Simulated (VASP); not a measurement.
# AlGaN2 (P3m1) in VASP: further runs

One crystal, AlGaN2, is run at these levels: r2SCAN, LDA; tasks: relaxation of cell and atoms.

Everything below comes from runs of VASP 6.6.1. Logs are shortened: lines on timing, memory, paths and dates and some standing lists are left out, and cuts for length are marked.

### 1 The structure

It takes space group P3m1 (No. 156, trigonal). The conventional cell has a = 3.145 Å, b = 3.145 Å, c = 5.097 Å, α = 90.00°, β = 90.00°, γ = 120.00°. Ga (site symmetry 3m) has 4 N at 1.93 to 1.96 Å as nearest neighbours. Around Al (site symmetry 3m) lie 4 N at 1.89 to 1.90 Å. Around N (site symmetry 3m) lie 1 Al at 1.89 Å and 3 Ga at 1.93 Å. N (site symmetry 3m) is surrounded by 3 Al at 1.90 Å and 1 Ga at 1.96 Å.

The cell comes from a database or a generator and needn't be the stable form of this composition.

### 2 Relaxation of cell and atoms, r2SCAN

Input file INCAR:

```
PREC = Accurate
ENCUT = 600
EDIFF = 1E-6
ISMEAR = 0
SIGMA = 0.02
LREAL = False
LASPH = True
NELM = 60
ALGO = Normal
ISIF = 3
LWAVE = False
LCHARG = False
METAGGA = R2SCAN
LMIXTAU = True
IBRION = 2
NSW = 60
EDIFFG = -0.01
KPAR = 2
```

Input file KPOINTS:

```
regular mesh
0
Gamma
  8 8 4
```

Input file POSCAR:

```
AlGaN2
1.0
    3.1452826441      0.0000000000      0.0000000000
   -1.5726413220      2.7238946718      0.0000000000
    0.0000000000      0.0000000000      5.0968937300
Ga Al N
1 1 2
Direct
    0.6666666667      0.3333333333      0.4971742100
    0.0000000000      0.0000000000      0.9992637700
    0.0000000000      0.0000000000      0.6281583900
    0.6666666667      0.3333333333      0.1118036400
```

Potentials or basis: VASP PAW PBE potentials, release 64 (Ga_d, Al, N).

Run with:

```
$ cat potpaw_PBE.64/Ga_d/POTCAR potpaw_PBE.64/Al/POTCAR potpaw_PBE.64/N/POTCAR > POTCAR
$ mpirun -np 2 vasp_std > vasp.out
```

OUTCAR:

```text
PREC = Accurate
   ENCUT = 600
   EDIFF = 1E-6
   ISMEAR = 0
   LREAL = False
   LASPH = True
   NELM = 60
   ISIF = 3
   METAGGA = R2SCAN
   IBRION = 2
   NSW = 60
   EDIFFG = -0.01

 ion  position               nearest neighbor table
   1  0.667  0.333  0.497-   3 1.93   3 1.93   3 1.93   4 1.96   2 3.12   2 3.12   2 3.12   2 3.14
                             2 3.14   2 3.14
   2  0.000  0.000  0.999-   3 1.89   4 1.90   4 1.90   4 1.90   1 3.12   1 3.12   1 3.12   1 3.14
                             1 3.14   1 3.14
   3  0.000  0.000  0.628-   2 1.89   1 1.93   1 1.93   1 1.93
   4  0.667  0.333  0.112-   2 1.90   2 1.90   2 1.90   1 1.96

  LATTYP: Found a hexagonal cell.
 ALAT       =     3.1452826441
 C/A-ratio  =     1.6204883016

  Lattice vectors:

 A1 = (   3.1452826441,   0.0000000000,   0.0000000000)
 A2 = (  -1.5726413220,   2.7238946718,   0.0000000000)
 A3 = (   0.0000000000,   0.0000000000,   5.0968937300)

Analysis of symmetry for initial positions (statically):
=====================================================================
 Subroutine PRICEL returns:
 Original cell was already a primitive cell.

 Routine SETGRP: Setting up the symmetry group for a
 hexagonal supercell.

 Subroutine GETGRP returns: Found  6 space group operations
 (whereof  6 operations were pure point group operations)
 out of a pool of 24 trial point group operations.

The static configuration has the point symmetry C_3v.

Analysis of symmetry for dynamics (positions and initial velocities):
=====================================================================
 Subroutine PRICEL returns:
 Original cell was already a primitive cell.

 Routine SETGRP: Setting up the symmetry group for a
 hexagonal supercell.

 Subroutine GETGRP returns: Found  6 space group operations
 (whereof  6 operations were pure point group operations)
 out of a pool of 24 trial point group operations.

The dynamic configuration has the point symmetry C_3v.

 Subroutine INISYM returns: Found  6 space group operations
 (whereof  6 operations are pure point group operations),
 and found     1 'primitive' translations

----------------------------------------------------------------------------------------

                                     Primitive cell

  volume of cell :      43.6672

  direct lattice vectors                    reciprocal lattice vectors
     3.145282644  0.000000000  0.000000000     0.317936451  0.183560695  0.000000000
    -1.572641322  2.723894672  0.000000000     0.000000000  0.367121391  0.000000000
     0.000000000  0.000000000  5.096893730     0.000000000  0.000000000  0.196197930

  length of vectors
     3.145282644  3.145282644  5.096893730     0.367121391  0.367121391  0.196197930

  position of ions in fractional coordinates (direct lattice)
     0.666666667  0.333333333  0.497174210
     0.000000000  0.000000000  0.999263770
     0.000000000  0.000000000  0.628158390
     0.666666667  0.333333333  0.111803640

  ion indices of the primitive-cell ions
   primitive index   ion index
                 1           1
                 2           2
                 3           3
                 4           4

----------------------------------------------------------------------------------------

 KPOINTS: regular mesh

Automatic generation of k-mesh.
 Grid dimensions read from file:
 generate k-points for:    8    8    4

 Generating k-lattice:

[... 66 lines left out ...]
   NFREE  =      1    steps in history (QN), initial steepest desc. (CG)
   ISIF   =      3    stress and relaxation
   ISYM   =      2    0-nonsym 1-usesym 2-fastsym
   POTIM  = 0.5000    time-step for ionic-motion
   TEBEG  =    0.0;   TEEND  =   0.0 temperature during run
   PSTRESS=    0.0 pullay stress
   NELECT =      26.0000    total number of electrons
   NUPDOWN=      -1.0000    fix difference up-down
   EMIN   =  10.00;   EMAX   =-10.00  energy-range for DOS
   EFERMI =   0.00;   METHOD = LEGACY
   ISMEAR =     0;   SIGMA  =   0.02  broadening in eV -4-tet -1-fermi 0-gaus
   EFERMI_NEDOS =   21; number of points for ismear=-14 and -15
   IALGO  =     38    algorithm
   IMIX   =      4    mixing-type and parameters
     AMIX     =   0.40;   BMIX     =  1.00
     AMIX_MAG =   1.60;   BMIX_MAG =  1.00
  volume/ion in A,a.u.               =      10.92        73.67
  Fermi-wavevector in a.u.,A,eV,Ry     =   1.377254  2.602633 25.807925  1.896829
  Thomas-Fermi vector in A             =   2.502424
   LORBIT       =      0    0 simple, 1 ext, 2 COOP (PROOUT), +10 PAW based schemes
   METAGGA = R2SCAN    functional components
   LHFCALC =     F    Hartree Fock is set to
   AEXX    =    0.0000 exact exchange contribution
   IVDW    =     0    specifies the selected vdW correction
   LEPSILON=     F    determine dielectric tensor
   LRPA    =     F    only Hartree local field effects (RPA)
 conjugate gradient relaxation of ions
 non-spin polarized calculation
 Gauss-broadening in eV      SIGMA  =   0.02
  energy-cutoff  :      600.00
  volume of cell :       43.67
 maximum number of plane-waves:      1473
 NGX is ok and might be reduce to    28
   NGX = 13   NGY = 13   NGZ = 21

--------------------------------------- Ionic step        1  -------------------------------------------

 number of electron      25.9999998 magnetization

 Free energy of the ion-electron system (eV)
  ---------------------------------------------------
  ext. energy  EPLUGINS =         0.00000000
  ---------------------------------------------------
  free energy    TOTEN  =       -41.10463955 eV

  energy without entropy =      -41.10463955  energy(sigma->0) =      -41.10463955

------------------------ aborting loop because EDIFF is reached ----------------------------------------

  FORCE on cell =-STRESS in cart. coord.  units (eV):
  Direction    XX          YY          ZZ          XY          YZ          ZX
  --------------------------------------------------------------------------------------
  -------------------------------------------------------------------------------------
  Total       -0.0090184     -0.0090184      0.0226058     -0.0000000      0.0000000     -0.0000000
  in kB       -0.3308907     -0.3308907      0.8294199     -0.0000000      0.0000000     -0.0000000
  external PRESSURE =       0.0558795 kB  Pullay stress =       0.0000000 kB

 VOLUME and BASIS-vectors are now :
 -----------------------------------------------------------------------------
  energy-cutoff  :      600.00
  volume of cell :       43.67
      direct lattice vectors                 reciprocal lattice vectors
     3.145282644  0.000000000  0.000000000     0.317936451  0.183560695  0.000000000
    -1.572641322  2.723894672  0.000000000     0.000000000  0.367121391  0.000000000
     0.000000000  0.000000000  5.096893730     0.000000000  0.000000000  0.196197930

 POSITION                                       TOTAL-FORCE (eV/Angst)
 -----------------------------------------------------------------------------------
      1.57264      0.90796      2.53404        -0.000000      0.000000      0.014705
      0.00000      0.00000      5.09314         0.000000     -0.000000     -0.001221
      0.00000      0.00000      3.20166         0.000000     -0.000000     -0.000664
      1.57264      0.90796      0.56985         0.000000     -0.000000     -0.012820
 -----------------------------------------------------------------------------------
    total drift:                                0.000015     -0.000009     -0.013826

  FREE ENERGIE OF THE ION-ELECTRON SYSTEM (eV)
  ---------------------------------------------------
  free  energy   TOTEN  =       -41.1046395502 eV

  energy  without entropy=      -41.1046395502  energy(sigma->0) =      -41.10463955

--------------------------------------- Ionic step        2  -------------------------------------------

 number of electron      25.9999998 magnetization

 Free energy of the ion-electron system (eV)
  ---------------------------------------------------
  ext. energy  EPLUGINS =         0.00000000
  ---------------------------------------------------
  free energy    TOTEN  =       -41.10464164 eV

  energy without entropy =      -41.10464164  energy(sigma->0) =      -41.10464164

 E-fermi :   5.6256     XC(G=0): -12.0536

 val. band max:        5.5301995582   @ k =   0.0000   0.0000   0.0000
 cond. band min:       8.9076057844   @ k =   0.0000   0.0000   0.0000
 fundamental gap:      3.3774062262
 Fermi energy:         5.6256269474

 k-point     1 :       0.0000    0.0000    0.0000
  band No.  band energies     occupation
      1     -10.9374      2.00000
      2      -9.5504      2.00000
      3      -7.9819      2.00000
      4      -7.9818      2.00000
      5      -7.6819      2.00000
      6      -7.6819      2.00000
[... 457 lines left out ...]
      4      -7.7742      2.00000
      5      -7.7040      2.00000
      6      -7.3405      2.00000
[... 9 lines left out ...]
     16      14.2093      0.00000
     17      15.1647      0.00000

 [... further k-points ...]

------------------------ aborting loop because EDIFF is reached ----------------------------------------

  FORCE on cell =-STRESS in cart. coord.  units (eV):
  Direction    XX          YY          ZZ          XY          YZ          ZX
  --------------------------------------------------------------------------------------
  -------------------------------------------------------------------------------------
  Total        0.0119057      0.0119057     -0.0196448      0.0000000     -0.0000000     -0.0000000
  in kB        0.4368045      0.4368045     -0.7207403      0.0000000     -0.0000000     -0.0000000
  external PRESSURE =       0.0509562 kB  Pullay stress =       0.0000000 kB

 VOLUME and BASIS-vectors are now :
 -----------------------------------------------------------------------------
  energy-cutoff  :      600.00
  volume of cell :       43.67
      direct lattice vectors                 reciprocal lattice vectors
     3.144940538 -0.000000000 -0.000000000     0.317971036  0.183580663  0.000000000
    -1.572470269  2.723598399  0.000000000     0.000000000  0.367161326  0.000000000
    -0.000000000  0.000000000  5.098283350     0.000000000 -0.000000000  0.196144453

 POSITION                                       TOTAL-FORCE (eV/Angst)
 -----------------------------------------------------------------------------------
      1.57247      0.90787      2.53544         0.000000      0.000000     -0.009110
     -1.57247      2.72360      5.09447         0.000000     -0.000000     -0.001630
     -1.57247      2.72360      3.20250        -0.000000     -0.000000      0.004776
      1.57247      0.90787      0.56939        -0.000000     -0.000000      0.005964
 -----------------------------------------------------------------------------------
    total drift:                                0.000015     -0.000009     -0.014960

  FREE ENERGIE OF THE ION-ELECTRON SYSTEM (eV)
  ---------------------------------------------------
  free  energy   TOTEN  =       -41.1046416387 eV

  energy  without entropy=      -41.1046416387  energy(sigma->0) =      -41.10464164

 reached required accuracy - stopping structural energy minimisation
```

It took 2.7 min on 2 MPI ranks of AMD EPYC 7R13 (Zen 3), shared host; peak memory 0.19 GiB.

Results:

* Free energy: -41.1046 eV
* Energy gained by relaxing: 0.0 meV/atom
* Ionic steps: 2
* Pressure after relaxing: 0.0 GPa
* Largest force after relaxing: 0.009 eV/Å
* Band gap on the k mesh: 3.38 eV, direct

Forces in eV/Å, atoms in the order of the input:
```
Ga   0.000  0.000 -0.009
Al   0.000  0.000 -0.002
N    0.000  0.000  0.005
N    0.000  0.000  0.006
```

Stress tensor (GPa, compression positive):
```
 0.04  0.00  0.00
 0.00  0.04  0.00
 0.00  0.00 -0.07
```

Final structure:
```xyz
4
Lattice="3.1449 0.0000 0.0000 -1.5725 2.7236 0.0000 0.0000 0.0000 5.0983" Properties=species:S:1:pos:R:3 pbc="T T T"
Ga    1.5725    0.9079    2.5354
Al   -1.5725    2.7236    5.0945
N    -1.5725    2.7236    3.2025
N     1.5725    0.9079    0.5694
```

Levels at points of the mesh, in eV from the valence-band top:
| k point | band 10 | band 11 | band 12 | band 13 | band 14 | band 15 | band 16 | band 17 |
| --- | --- | --- | --- | --- | --- | --- | --- | --- |
| (0.00, 0.00, 0.00) | -1.18 | -0.14 | 0.00 | 0.00 | 3.38 | 6.24 | 10.52 | 11.31 |
| (0.50, 0.00, 0.00) | -3.93 | -2.54 | -2.12 | -0.91 | 5.85 | 6.40 | 7.43 | 10.63 |
| (0.00, 0.00, 0.50) | -0.99 | -0.99 | -0.20 | -0.20 | 5.46 | 6.32 | 9.74 | 10.50 |
| (0.50, 0.00, 0.50) | -2.02 | -1.91 | -1.68 | -1.47 | 5.11 | 5.63 | 8.48 | 9.81 |

Caveat: the PAW data sets were made with another functional, which shifts forces and pressure a little.

### 3 Relaxation of cell and atoms, LDA

Input file INCAR:

```
SYSTEM = AlGaN2
PREC     = Accurate       ! precision mode
ENCUT    = 600            ! plane-wave cutoff, eV
EDIFF    = 1E-7           ! SCF threshold, eV
ISMEAR   = 0              ! smearing method
SIGMA    = 0.02           ! smearing width, eV
LREAL    = .FALSE.        ! projectors in reciprocal space
LASPH    = .TRUE.         ! aspherical terms in the spheres
NELM     = 100            ! most SCF steps
ALGO     = Normal         ! electronic algorithm
ISIF     = 3              ! what is computed and relaxed
LWAVE    = .FALSE.        ! write WAVECAR
LCHARG   = .FALSE.        ! write CHGCAR
GGA      = CA             ! functional
IBRION   = 2              ! ionic algorithm
NSW      = 40             ! ionic steps
EDIFFG   = -0.01          ! ionic threshold
KPAR     = 2
```

Input file KPOINTS:

```
regular mesh
0
G
  8 8 4
  0 0 0
```

POSCAR is that of step 2.

Potentials or basis: VASP PAW LDA potentials, release 64 (Ga_d, Al, N).

Run with:

```
$ cat potpaw_LDA.64/Ga_d/POTCAR potpaw_LDA.64/Al/POTCAR potpaw_LDA.64/N/POTCAR > POTCAR
$ mpirun -np 2 vasp_std > vasp.out
```

It took 64 s on 2 MPI ranks of Intel Xeon Platinum 8259CL at 2.50GHz (Skylake/Cascade Lake), shared host; peak memory 0.18 GiB.

The run converged. Its results:

| Quantity | Value |
| --- | --- |
| Free energy | -30.3465 eV |
| Relaxed volume | 10.68 Å³/atom |
| Relaxed cell | a = 3.122 Å, b = 3.122 Å, c = 5.059 Å, α = 90.00°, β = 90.00°, γ = 120.00° |
| Space group after relaxing (to 0.05 Å) | P3m1 (No. 156) |
| Energy gained by relaxing | 3.4 meV/atom |
| Ionic steps | 6 |
| Pressure after relaxing | 0.1 GPa |
| Largest force after relaxing | 0.007 eV/Å |
| Band gap on the k mesh | 3.07 eV, direct |

Forces in eV/Å, atoms in the order of the input:
```
Ga   0.000  0.000  0.007
Al   0.000  0.000 -0.001
N    0.000  0.000 -0.003
N    0.000  0.000 -0.003
```

Step by step:
```
step  energy change (eV)  largest force (eV/Å)  pressure (GPa)  volume (Å³)
   1              0.0000                0.1535           -4.29        43.67
   2             -0.0010                0.0686            4.57        41.84
   3             -0.0134                0.0493            0.04        42.72
   4             -0.0134                0.0478            0.15        42.70
   5             -0.0135                0.0146            0.07        42.71
   6             -0.0135                0.0067            0.09        42.71
```

Final structure:
```yaml
crystal:
  lattice:
    - [3.12235, 0.00000, 0.00000]
    - [-1.56117, 2.70403, 0.00000]
    - [0.00000, 0.00000, 5.05902]
  atoms:
    - { symbol: Ga, position: [0.66667, 0.33333, 0.49712] }
    - { symbol: Al, position: [0.00000, 0.00000, 0.99947] }
    - { symbol: N, position: [0.00000, 0.00000, 0.62707] }
    - { symbol: N, position: [0.66667, 0.33333, 0.11275] }
```

Levels at points of the mesh, in eV from the valence-band top:
```csv
k point,band 10,band 11,band 12,band 13,band 14,band 15,band 16,band 17
"(0.00, 0.00, 0.00)",-1.14,-0.12,0.00,0.00,3.07,5.62,9.74,10.51
"(0.50, 0.00, 0.00)",-3.98,-2.53,-2.17,-0.89,5.15,5.83,6.86,9.78
"(0.00, 0.00, 0.50)",-0.93,-0.93,-0.22,-0.22,5.03,5.78,8.99,9.58
"(0.50, 0.00, 0.50)",-2.00,-1.91,-1.68,-1.47,4.50,5.06,7.80,9.00
```
